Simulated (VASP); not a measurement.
# What a denser k mesh costs: Bader charges

VASP 6.6.1. In each row only this setting changes. Both runs of a row used the same kind of processor and as many cores (2 or 4) on a shared host; rows can differ in both.

| Material | Functional | Atoms | k mesh, loosest | Irreducible k points | Time (s) | k mesh, tightest | Irreducible k points | Time (s) | Ratio |
|---|---|---|---|---|---|---|---|---|---|
| ZnS (P6_3mc) | PBEsol | 4 | 3 × 3 × 2 | 6 | 6.6 | 12 × 12 × 6 | 76 | 35 | 5.3 |
| GaN (F-43m) | r2SCAN | 2 | 4 × 4 × 4 | 8 | 19 | 11 × 11 × 11 | 56 | 41 | 2.2 |
| AlN (P6_3mc) | r2SCAN | 4 | 3 × 3 × 2 | 6 | 13 | 14 × 14 × 8 | 120 | 41 | 3.2 |
| SiC (F-43m) | r2SCAN | 2 | 4 × 4 × 4 | 8 | 33 | 11 × 11 × 11 | 56 | 44 | 1.4 |
| PbO (P4/nmm) | PBE | 4 | 3 × 3 × 2 | 6 | 6.5 | 10 × 10 × 8 | 105 | 46 | 7.1 |
| Bi₂Te₃ (R-3m) | PBE | 5 | 3 × 3 × 3 | 6 | 29 | 10 × 10 × 10 | 116 | 215 | 7.5 |

The tightest run takes 1.4 to 7.5 times as long as the loosest, 4.3 times in the median. These times include fixed costs, such as the start and steps that the setting doesn't touch.
